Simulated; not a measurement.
# Ba2LaTaO6 (C2/m): the equilibrium volume, part 2 of 2

At what volume is Ba2LaTaO6 (C2/m) free of pressure?

DFT PBE, scalar-relativistic, plane waves, PAW. Earlier steps stand in the parts before.

## Step 3: Relaxing cell and atoms

File input.yaml:

```yaml
crystal:
  lattice:
    - [5.28954902, -3.05696338, 0.0]
    - [5.28954902, 3.05696338, 0.0]
    - [-3.56746804, 0.0, 5.05987278]
  atoms:
    - { symbol: Ba, position: [0.24804683, 0.24804683, 0.74212788] }
    - { symbol: Ba, position: [0.75195317, 0.75195317, 0.25787212] }
    - { symbol: La, position: [0.0, 0.0, 0.0] }
    - { symbol: O, position: [0.23256193, 0.69432036, 0.68871281] }
    - { symbol: O, position: [0.30567964, 0.76743807, 0.31128719] }
    - { symbol: O, position: [0.76743807, 0.30567964, 0.31128719] }
    - { symbol: O, position: [0.69432036, 0.23256193, 0.68871281] }
    - { symbol: O, position: [0.27340062, 0.27340062, 0.20672254] }
    - { symbol: O, position: [0.72659938, 0.72659938, 0.79327746] }
    - { symbol: Ta, position: [0.5, 0.5, 0.5] }
basis:
  ecutwfc: 420
kpoints:
  mp_grid: { grid: [4, 4, 4] }
hamiltonian:
  xc: pbe
scf:
  occupations: { method: gaussian, width: 0.02 }
output:
  forces: true
  stress: true
  eigenvalues: true
  write_density: true
  write_potential: true
  elf: true
  volumetric_format: npy
relax:
  adjacent_minimum: "off"
  f_tol: 0.005
  max_steps: 80
  cell: { stress_tol: 0.05 }
```

Started as:

```sh
$ dft run input.yaml --threads 8 --pin off --max-ram 14336MiB --backend cpu --events-out ev --progress --plain --runs-dir out
```

The log of the run:

```text
Warning: RAYON_NUM_THREADS=8 ignored (pool sized by the plan → 8); use --threads N
Engine: dft, aarch64-unknown-linux-gnu
Pseudopotentials: kind: paw
Pseudopotential: Ba, paw, valence charge 10, recommended cutoff 420 eV (normal), Ba.paw
Pseudopotential: La, paw, valence charge 11, recommended cutoff 420 eV (normal), La.paw
Pseudopotential: O, paw, valence charge 6, recommended cutoff 420 eV (normal), O.paw
Pseudopotential: Ta, paw, valence charge 13, recommended cutoff 420 eV (normal), Ta.paw
Functional definition: PBE
  parameter kappa = 0.804
  parameter beta = 0.06672455060314922
  exchange = pbe_x(kappa = kappa, mu = beta*pi^2/3)
  correlation = pbe_c(beta = beta)
Crystal: 10 atoms, lattice volume = 163.636 Å³
Basis set: ecut = 420 eV, 3185 PW (Γ), exchange–correlation on 90×90×90 points (8 copies of the dense FFT grid, shifted against one another)
Bands: 50, of which v1, the nominal top of the filled ones, is band 40 counted from 1 (39 counted from 0)
Symmetry: 4 space group operations
Space group: C2/m (ITA 12), of the structure as read, at distance tolerance 5.5e-5 Å
k-points: 24 of 64
Non-local potential: Ba, projectors of the file, l = 0: 3, l = 1: 2, l = 2: 2, l = 3: 2
Non-local potential: La, projectors of the file, l = 0: 3, l = 1: 2, l = 2: 2, l = 3: 3
Non-local potential: O, projectors of the file, l = 0: 2, l = 1: 2, l = 2: 1
Non-local potential: Ta, projectors of the file, l = 0: 3, l = 1: 2, l = 2: 2, l = 3: 1
PAW form: soft (Blöchl's): semilocal exchange-correlation on the pseudo side does not see the compensation charge
PAW one-centre angular grid: Ba, 194 points (default); XC on 64 Gauss nodes
PAW one-centre angular grid: La, 590 points (default); XC on 64 Gauss nodes
PAW one-centre angular grid: O, 110 points (default); XC on 64 Gauss nodes
PAW one-centre angular grid: Ta, 590 points (default); XC on 64 Gauss nodes
Initial density: superposition of atomic densities (neutral atoms: chi_scale 0, normalization atom), corrected by the library's trained network
Initial wavefunctions: pseudopotential atomic-orbital guess
Functional: x = pbe(κ = 0.804, μ = 0.2195149727645171), c = pbe(β = 0.06672455060314922)
SCF iter   1: F=—  HF=-31502.139932 eV  |F-HF|=—  |Δ(HF+E_count)|=         —  Δρ=9.97e-4  dr2=8.77e-4  ethr=1.77e-3  ⟨swp⟩=7.7  Hψ=5567  notcnv=0  defer=3
preconditioner: auto → Resta (q_TF=auto, 2.422 Å⁻¹)  ε∞=4.8  [insulator: Δε(μ)=3.690 eV  Ē_g=12.171 eV  σ=0.020 eV  W_gap=1.00  n_scr=50 (ndim 8)  ℏωp=23.6 eV  f_vac=0.001  D(μ)=0.00/eV (n_scr^D=0)  ε∞_Penn≈4.8]
SCF iter   2: F=—  HF=-31502.142574 eV  |F-HF|=—  |Δ(HF+E_count)|=   2.64e-3  Δρ=6.20e-4  dr2=3.73e-4  ethr=1.10e-6  ⟨swp⟩=3.1  Hψ=3035  notcnv=0  defer=84
SCF iter   3: F=—  HF=-31502.143056 eV  |F-HF|=—  |Δ(HF+E_count)|=   4.81e-4  Δρ=3.09e-4  dr2=9.60e-5  ethr=4.67e-7  ⟨swp⟩=2.0  Hψ=1814  notcnv=0  defer=84
SCF iter   4: F=—  HF=-31502.143315 eV  |F-HF|=—  |Δ(HF+E_count)|=   2.60e-4  Δρ=1.11e-4  dr2=1.73e-5  ethr=1.20e-7  ⟨swp⟩=2.3  Hψ=1829  notcnv=0  defer=84
SCF iter   5: F=—  HF=-31502.143338 eV  |F-HF|=—  |Δ(HF+E_count)|=   2.24e-5  Δρ=3.02e-5  dr2=1.35e-6  ethr=2.16e-8  ⟨swp⟩=2.0  Hψ=1850  notcnv=0  defer=84
SCF iter   6: F=—  HF=-31502.143340 eV  |F-HF|=—  |Δ(HF+E_count)|=   1.74e-6  Δρ=1.45e-5  dr2=2.92e-7  ethr=1.69e-9  ⟨swp⟩=2.0  Hψ=1853  notcnv=0  defer=84
SCF iter   7: F=-31502.143340 eV  HF=-31502.143340 eV  |F-HF|=4.30e-9  |Δ(HF+E_count)|=   1.04e-8  Δρ=4.02e-6  dr2=2.80e-8  ethr=1.25e-10  ⟨swp⟩=16.1  Hψ=10343  notcnv=0
SCF 1 converged in 7 iterations: F = -31502.143340 eV  dr2 = 2.80e-8
relax step   1: F+E_penalty+E_count = -31502.14333962 eV  Δ(F+E_penalty+E_count) = +0.000e0 eV  max|allowed force component| = 2.257e-1 eV/Å  Δτ_max = 0.0000 Å  P = +1.190 GPa  Ω = 163.636 Å³  (7 SCF iters, dr2 threshold 1.00e-7 eV, accepted)
Crystal: 10 atoms, lattice volume = 165.174 Å³
Basis set: ecut = 420 eV, 3225 PW (Γ), exchange–correlation on 90×90×90 points (8 copies of the dense FFT grid, shifted against one another)
Initial density: handed on by an earlier stage of this run
Initial wavefunctions: those handed on with the density
iter 1 solved again at ethr=2.63e-5 eV; its pass at ethr=3.10e-3 eV (dr2=2.10e-2 eV) is discarded
SCF iter   1: F=—  HF=-31502.154652 eV  |F-HF|=—  |Δ(HF+E_count)|=         —  Δρ=3.11e-3  dr2=2.12e-2  ethr=2.63e-5  ⟨swp⟩=3.3  Hψ=6348  notcnv=0  defer=1
preconditioner: auto → Resta (q_TF=auto, 2.418 Å⁻¹)  ε∞=4.8  [insulator: Δε(μ)=3.651 eV  Ē_g=12.114 eV  σ=0.020 eV  W_gap=1.00  n_scr=50 (ndim 8)  ℏωp=23.5 eV  f_vac=0.001  D(μ)=0.00/eV (n_scr^D=0)  ε∞_Penn≈4.8]
SCF iter   2: F=—  HF=-31502.150514 eV  |F-HF|=—  |Δ(HF+E_count)|=   4.14e-3  Δρ=1.60e-3  dr2=5.93e-3  ethr=2.63e-5  ⟨swp⟩=3.7  Hψ=2067  notcnv=0
SCF iter   3: F=—  HF=-31502.149495 eV  |F-HF|=—  |Δ(HF+E_count)|=   1.02e-3  Δρ=1.18e-3  dr2=2.28e-3  ethr=7.42e-6  ⟨swp⟩=3.5  Hψ=2565  notcnv=0  defer=3
SCF iter   4: F=—  HF=-31502.149025 eV  |F-HF|=—  |Δ(HF+E_count)|=   4.70e-4  Δρ=2.03e-4  dr2=7.34e-5  ethr=2.86e-6  ⟨swp⟩=2.0  Hψ=2010  notcnv=0  defer=2
SCF iter   5: F=—  HF=-31502.149181 eV  |F-HF|=—  |Δ(HF+E_count)|=   1.56e-4  Δρ=9.36e-5  dr2=1.19e-5  ethr=9.18e-8  ⟨swp⟩=2.2  Hψ=2004  notcnv=0  defer=2
SCF iter   6: F=—  HF=-31502.149180 eV  |F-HF|=—  |Δ(HF+E_count)|=   5.87e-7  Δρ=3.57e-5  dr2=1.69e-6  ethr=1.49e-8  ⟨swp⟩=2.0  Hψ=2066  notcnv=0  defer=2
SCF iter   7: F=-31502.149181 eV  HF=-31502.149181 eV  |F-HF|=1.25e-7  |Δ(HF+E_count)|=   7.87e-7  Δρ=8.91e-6  dr2=1.18e-7  ethr=1.25e-9  ⟨swp⟩=14.9  Hψ=10388  notcnv=0
SCF 2 converged in 7 iterations: F = -31502.149181 eV  dr2 = 1.18e-7
  Residual-converged pass: ⟨swp⟩=1.0  Hψ=1297  notcnv=0  max |occ|·‖R‖ = 6.9e-9 eV (tolerance 1.0e-8 eV)  dr2=1.18e-7  dr2_onsite=3.00e-9  max |Δocc| = 0.0e0
relax step   2: F+E_penalty+E_count = -31502.14918112 eV  Δ(F+E_penalty+E_count) = -5.842e-3 eV  max|allowed force component| = 1.377e-1 eV/Å  Δτ_max = 0.0351 Å  P = -0.413 GPa  Ω = 165.174 Å³  energy of the carried Pulay correction = -4.097e-3 eV  (7 SCF iters, dr2 threshold 1.00e-6 eV, accepted)
Crystal: 10 atoms, lattice volume = 164.942 Å³
Basis set: ecut = 420 eV, 3203 PW (Γ), exchange–correlation on 90×90×90 points (8 copies of the dense FFT grid, shifted against one another)
iter 1 solved again at ethr=1.76e-5 eV; its pass at ethr=3.10e-3 eV (dr2=1.41e-2 eV) is discarded
SCF iter   1: F=—  HF=-31502.158262 eV  |F-HF|=—  |Δ(HF+E_count)|=         —  Δρ=2.23e-3  dr2=1.42e-2  ethr=1.76e-5  ⟨swp⟩=3.2  Hψ=6260  notcnv=0
preconditioner: auto → Resta (q_TF=auto, 2.418 Å⁻¹)  ε∞=4.8  [insulator: Δε(μ)=3.656 eV  Ē_g=12.069 eV  σ=0.020 eV  W_gap=1.00  n_scr=50 (ndim 8)  ℏωp=23.5 eV  f_vac=0.001  D(μ)=0.00/eV (n_scr^D=0)  ε∞_Penn≈4.8]
SCF iter   2: F=—  HF=-31502.155141 eV  |F-HF|=—  |Δ(HF+E_count)|=   3.12e-3  Δρ=1.15e-3  dr2=3.61e-3  ethr=1.76e-5  ⟨swp⟩=2.2  Hψ=1887  notcnv=0
SCF iter   3: F=—  HF=-31502.154389 eV  |F-HF|=—  |Δ(HF+E_count)|=   7.52e-4  Δρ=8.68e-4  dr2=1.23e-3  ethr=4.51e-6  ⟨swp⟩=2.3  Hψ=2113  notcnv=0
SCF iter   4: F=—  HF=-31502.154141 eV  |F-HF|=—  |Δ(HF+E_count)|=   2.48e-4  Δρ=1.60e-4  dr2=4.10e-5  ethr=1.53e-6  ⟨swp⟩=2.0  Hψ=1982  notcnv=0
SCF iter   5: F=—  HF=-31502.154285 eV  |F-HF|=—  |Δ(HF+E_count)|=   1.44e-4  Δρ=4.83e-5  dr2=3.34e-6  ethr=5.12e-8  ⟨swp⟩=2.0  Hψ=1866  notcnv=0
SCF iter   6: F=—  HF=-31502.154285 eV  |F-HF|=—  |Δ(HF+E_count)|=   5.58e-7  Δρ=2.88e-5  dr2=1.12e-6  ethr=1.25e-9  ⟨swp⟩=14.8  Hψ=11995  notcnv=0
SCF iter   7: F=-31502.154286 eV  HF=-31502.154286 eV  |F-HF|=5.99e-8  |Δ(HF+E_count)|=   1.55e-7  Δρ=8.20e-6  dr2=1.03e-7  ethr=1.25e-9  ⟨swp⟩=9.4  Hψ=8832  notcnv=0
SCF 3 converged in 7 iterations: F = -31502.154286 eV  dr2 = 1.03e-7
relax step   3: F+E_penalty+E_count = -31502.15428561 eV  Δ(F+E_penalty+E_count) = -5.104e-3 eV  max|allowed force component| = 6.827e-2 eV/Å  Δτ_max = 0.0309 Å  P = -0.462 GPa  Ω = 164.942 Å³  energy of the carried Pulay correction = -3.481e-3 eV  (7 SCF iters, dr2 threshold 1.00e-6 eV, accepted)
[... 12 lines left out ...]
relax step   4: F+E_penalty+E_count = -31502.15884129 eV  Δ(F+E_penalty+E_count) = -4.556e-3 eV  max|allowed force component| = 1.004e-2 eV/Å  Δτ_max = 0.0121 Å  P = +0.132 GPa  Ω = 164.204 Å³  energy of the carried Pulay correction = -1.517e-3 eV  (6 SCF iters, dr2 threshold 7.71e-7 eV, accepted)
[... 10 lines left out ...]
relax step   5: F+E_penalty+E_count = -31502.15862376 eV  Δ(F+E_penalty+E_count) = +2.175e-4 eV  max|allowed force component| = 6.814e-3 eV/Å  Δτ_max = 0.0055 Å  P = +0.053 GPa  Ω = 164.342 Å³  energy of the carried Pulay correction = -1.886e-3 eV  (5 SCF iters, dr2 threshold 1.65e-7 eV, accepted)
[... 9 lines left out ...]
relax step   6: F+E_penalty+E_count = -31502.15853453 eV  Δ(F+E_penalty+E_count) = +8.922e-5 eV  max|allowed force component| = 2.353e-3 eV/Å  Δτ_max = 0.0023 Å  P = -0.003 GPa  Ω = 164.409 Å³  energy of the carried Pulay correction = -2.064e-3 eV  (5 SCF iters, dr2 threshold 4.54e-8 eV, accepted)
Initial wavefunctions: pseudopotential atomic-orbital guess (no wavefunctions were taken with the density)
iter 1 solved again at ethr=3.32e-7 eV; its pass at ethr=3.10e-3 eV (dr2=2.66e-4 eV) is discarded
SCF iter   1: F=—  HF=-31502.160428 eV  |F-HF|=—  |Δ(HF+E_count)|=         —  Δρ=7.36e-5  dr2=4.80e-7  ethr=3.32e-7  ⟨swp⟩=3.2  Hψ=9008  notcnv=0
preconditioner: auto → Resta (q_TF=auto, 2.420 Å⁻¹)  ε∞=4.8  [insulator: Δε(μ)=3.656 eV  Ē_g=12.081 eV  σ=0.020 eV  W_gap=1.00  n_scr=50 (ndim 8)  ℏωp=23.5 eV  f_vac=0.001  D(μ)=0.00/eV (n_scr^D=0)  ε∞_Penn≈4.8]
SCF iter   2: F=—  HF=-31502.160636 eV  |F-HF|=—  |Δ(HF+E_count)|=   2.08e-4  Δρ=3.69e-5  dr2=1.54e-7  ethr=6.00e-10  ⟨swp⟩=2.8  Hψ=2224  notcnv=0
SCF iter   3: F=—  HF=-31502.160657 eV  |F-HF|=—  |Δ(HF+E_count)|=   2.07e-5  Δρ=1.41e-5  dr2=2.36e-8  ethr=1.93e-10  ⟨swp⟩=2.0  Hψ=1643  notcnv=0
SCF iter   4: F=—  HF=-31502.160660 eV  |F-HF|=—  |Δ(HF+E_count)|=   3.27e-6  Δρ=6.33e-7  dr2=7.94e-10  ethr=2.95e-11  ⟨swp⟩=2.0  Hψ=2132  notcnv=0
SCF iter   5: F=—  HF=-31502.160660 eV  |F-HF|=—  |Δ(HF+E_count)|=   1.28e-9  Δρ=3.02e-7  dr2=2.03e-10  ethr=1.00e-12  ⟨swp⟩=9.0  Hψ=6880  notcnv=0
SCF iter   6: F=—  HF=-31502.160660 eV  |F-HF|=—  |Δ(HF+E_count)|=  1.49e-10  Δρ=2.92e-7  dr2=1.23e-10  ethr=1.00e-12  ⟨swp⟩=6.0  Hψ=5991  notcnv=0
SCF iter   7: F=-31502.160660 eV  HF=-31502.160660 eV  |F-HF|=0.00e0  |Δ(HF+E_count)|=  2.18e-11  Δρ=6.78e-8  dr2=6.67e-12  ethr=1.00e-12  ⟨swp⟩=6.0  Hψ=5805  notcnv=0
SCF 7 converged in 7 iterations: F = -31502.160660 eV  dr2 = 6.67e-12
relax step   7: F+E_penalty+E_count = -31502.16066013 eV  Δ(F+E_penalty+E_count) = -2.126e-3 eV  max|allowed force component| = 2.317e-3 eV/Å  Δτ_max = 0.0000 Å  P = +0.021 GPa  Ω = 164.409 Å³  stress off target by 3.40e-2 GPa  SCF on the basis re-selected at this cell (its energy is not comparable with the rows above)  (7 SCF iters)
basis re-selected at this cell: Δ(F+E_penalty+E_count) = -2.126e-3 eV, ΔP = +0.024 GPa vs the last step (what re-selecting the basis moved, of the pressure what is left beyond the Pulay correction that the steps carried, after the strain that the cell walked since its last selection, with what the two solves' SCF thresholds leave and, on support functions, any second-order correction that the steps lacked; it is no measure of the basis error at this ecutwfc). This SCF's stress stands 3.40e-2 GPa from its target on what of the cell is left free (relax.cell.stress_tol is 5.00e-2 GPa) and its largest allowed force component is 2.32e-3 eV/Å (relax.f_tol is 5.00e-3 eV/Å): within both
SCF converged after 7 iterations
Free energy (F): -31502.160660 eV
Harris-Foulkes:  -31502.160660 eV  (|F-HF|=0.00e0)
Internal energy: -31502.160660 eV  (E = F + TS)
E sigma→0 (E₀):  -31502.160660 eV
Fermi energy:    10.799268 eV
--- Per-component energies (eV) ---
  E_band       = -228.840645
  E_kinetic    = 1946.086275
  E_local      = -3919.962332  (includes V_loc(G=0)·N_el)
  E_nonlocal   = 511.537660
  E_hartree    = 1444.812377
  E_xc         = -1141.757498
  E_vxc        = -1194.229085  (∫ρ·V_xc dr)
  E_paw        = -25212.770022  (= ΣΔE_a)
  E_vpaw       = -461.912584  (= ΣTr[D̂ρ^β])
  E_aug_tail   = 0.014681  (compensation charges beyond the density's cutoff)
  E_ewald      = -5130.121801
  E_smearing   = -0.000000  (= −TS)
  E_closure    = 0.000000  (closes the sum)
  Σ components = -31502.160660   (vs F -31502.160660, Δ=0.00e0)
--- Forces (eV/Å), atoms counted from 1 ---
  atom   1  Ba    -0.00062930     0.00000000    -0.00041927
  atom   2  Ba     0.00062930    -0.00000000     0.00041927
  atom   3  La    -0.00000000     0.00000000     0.00000000
  atom   4  O     -0.00041788     0.00083672    -0.00044683
  atom   5  O      0.00041788     0.00083672     0.00044683
  atom   6  O      0.00041788    -0.00083672     0.00044683
  atom   7  O     -0.00041788    -0.00083672    -0.00044683
  atom   8  O     -0.00231695    -0.00000000    -0.00196275
  atom   9  O      0.00231695     0.00000000     0.00196275
  atom  10  Ta     0.00000000     0.00000000     0.00000000
  max |Σ_I F_I| component: 1.08e-19 eV/Å
--- Stress (GPa, compression-positive) ---
        0.012774       0.000000       0.013328
        0.000000       0.033969       0.000000
        0.013328       0.000000       0.014972
  P = ⅓ Tr σ = 0.0206 GPa (0.206 kbar)
--- Band table (eV; the first three rows and the last of 24) ---
  k-point 0: bands = ["-58.0086", "-24.5539", "-24.5434", "-24.5305", "-20.4710", "-16.3048", "-16.2239", "-7.2723", "-7.2604", "-7.1525", "-7.0955", "-7.0392", "-7.0007", "-3.6760", "-3.6517", "-3.5928", "-1.8842", "-1.7257", "-1.6433", "-1.3832", "-1.3395", "-1.3130", "5.4341", "5.4555", "5.7511", "6.3872", "6.4154", "6.4186", "7.7323", "7.7758", "7.9309", "8.1864", "8.2022", "8.2853", "8.6411", "8.6549", "8.7001", "8.7171", "8.7192", "8.7570", "12.6476", "12.8421", "12.8648", "13.7366", "14.3175", "14.3287", "14.3510", "14.3710", "14.3962", "14.4651"]
  k-point 1: bands = ["-58.0086", "-24.5539", "-24.5435", "-24.5307", "-20.4694", "-16.2944", "-16.2349", "-7.7104", "-7.4151", "-7.3200", "-6.8097", "-6.7298", "-6.7062", "-3.7361", "-3.7198", "-3.7092", "-1.7751", "-1.6606", "-1.4923", "-1.4256", "-1.3712", "-1.3085", "5.7769", "5.8013", "6.0346", "6.1539", "6.3963", "6.4148", "7.2723", "7.4519", "7.5219", "7.8962", "7.9004", "8.2439", "8.2782", "8.4612", "8.4743", "8.6653", "8.7587", "8.9168", "12.9926", "13.1311", "13.1483", "14.1365", "14.4074", "14.4220", "14.4933", "14.5328", "14.5763", "14.6173"]
  k-point 2: bands = ["-58.0086", "-24.5539", "-24.5435", "-24.5308", "-20.4679", "-16.2755", "-16.2545", "-7.9069", "-7.5340", "-7.3990", "-6.6223", "-6.5615", "-6.5178", "-3.8536", "-3.7973", "-3.7903", "-1.6392", "-1.5810", "-1.4827", "-1.4413", "-1.3053", "-1.2971", "5.9760", "6.2498", "6.3730", "6.4607", "6.5210", "6.5564", "6.6750", "6.8719", "6.9585", "7.3873", "7.5318", "7.9310", "8.2732", "8.3090", "8.5018", "8.5212", "8.7257", "8.9654", "13.3756", "13.4094", "13.6357", "14.2141", "14.3708", "14.5651", "14.6387", "14.6439", "14.7090", "14.8051"]
  k-point 23: bands = ["-58.0086", "-24.5540", "-24.5438", "-24.5306", "-20.4680", "-16.2662", "-16.2616", "-7.8932", "-7.4990", "-7.4594", "-6.6579", "-6.5883", "-6.4754", "-3.8777", "-3.8435", "-3.7265", "-1.6482", "-1.5225", "-1.4695", "-1.4293", "-1.3000", "-1.2763", "5.9717", "6.2527", "6.2798", "6.5370", "6.5478", "6.5822", "6.5861", "6.8748", "6.9914", "7.4002", "7.5416", "7.8243", "8.2000", "8.3336", "8.5265", "8.5967", "8.7148", "8.7745", "13.3744", "13.5485", "13.7074", "14.2101", "14.3120", "14.5282", "14.5450", "14.6247", "14.6753", "14.7803"]
--- Relaxed structure (6 steps of the walk, 6 accepted, 1 SCFs on fresh bases) ---
  F+E_penalty+E_count = -31502.16066013 eV   max|allowed force component| = 2.317e-3 eV/Å   (the final SCF, on the basis selected at the relaxed cell)
  cell:  # Å, volume = 164.4093 Å³
    - [5.29033266954498, -3.0653681049702746, 0.004788393695480254]
    - [5.29033266954498, 3.0653681049702746, 0.004788393695480256]
    - [-3.563416084316752, 1.3324949725458692e-18, 5.06587380386183]
  atoms:
    - { symbol: Ba, position: [0.24779581219886798, 0.24779581219886798, 0.7397663300156592] }
    - { symbol: Ba, position: [0.752204187801132, 0.752204187801132, 0.2602336699843405] }
    - { symbol: La, position: [3.103330930070921e-21, -3.1033309300709336e-21, 3.806250259207282e-35] }
    - { symbol: O, position: [0.22765041134880518, 0.6905434863423942, 0.6844818830426099] }
    - { symbol: O, position: [0.30945651365760574, 0.7723495886511945, 0.31551811695738985] }
    - { symbol: O, position: [0.7723495886511945, 0.30945651365760574, 0.31551811695738985] }
    - { symbol: O, position: [0.6905434863423942, 0.22765041134880518, 0.6844818830426099] }
    - { symbol: O, position: [0.2735994017475757, 0.2735994017475757, 0.19969392332079342] }
    - { symbol: O, position: [0.7264005982524241, 0.7264005982524241, 0.8003060766792065] }
    - { symbol: Ta, position: [0.5, 0.5, 0.4999999999999999] }
```

Wall time 18 s (8 threads of Arm Neoverse V1, shared host); peak memory 0.91 GiB.

The steps of the relaxation:

```tsv
step	energy from step 1 (meV/atom)	largest force component (eV/Å)	pressure (GPa)	volume (Å³/atom)
1	0.0	0.226	1.19	16.364
2	-0.6	0.138	-0.41	16.517
3	-1.1	0.068	-0.46	16.494
4	-1.6	0.010	0.13	16.420
5	-1.5	0.007	0.05	16.434
6	-1.5	0.002	0.00	16.441
7	-1.7	0.002	0.02	16.441
```

Step 1 is the start. Step 7 repeats the geometry before it on a plane-wave basis chosen anew for the final cell, which shifts the energy by -0.2 meV/atom. The run keeps the 4 symmetry operations that it found, so it can't reach a distortion that breaks them.

Read off: volume 16.441 Å³/atom, pressure 0.02 GPa, mesh gap 3.66 eV.

## Step 4: The cell, before and after

How the cell compares, before and after:

| cell as typed | before | after | change |
| --- | --- | --- | --- |
| a (Å) | 6.109 | 6.114 | +0.1 % |
| b (Å) | 6.109 | 6.114 | +0.1 % |
| c (Å) | 6.191 | 6.194 | 0 % |
| α (°) | 119.93 | 119.81 | -0.11° |
| β (°) | 119.93 | 119.81 | -0.11° |
| γ (°) | 60.05 | 60.18 | +0.13° |
| volume (Å³/atom) | 16.364 | 16.441 | +0.5 % |
| shortest distance (Å) | 2.007 | 2.019 | +0.6 % |
| space group | C2/m | C2/m | same |

## Step 5: Results

This closing draws on all 2 parts. Changes of volume or cell count from the first structure of part 1.

```
         quantity                                                                        value
           volume                                                               16.441 Å³/atom
         pressure                                                                     0.02 GPa
conventional cell  a = 10.581 Å, b = 6.131 Å, c = 6.194 Å, α = 90.00°, β = 125.07°, γ = 90.00°
  gap on the mesh                                                                      3.66 eV
```

In words: Over the 2 runs shown the cell moved from 16.36 to 16.44 Å³/atom, a change of +0.5 %, where the pressure is zero within 0.02 GPa. Spin–orbit coupling is left out, though the cell holds Ta; in elements this heavy it can shift levels and gaps by tenths of an eV.

These are semilocal Kohn-Sham gaps, which aren't the measured quantity. Such gaps usually fall short of the measured ones.
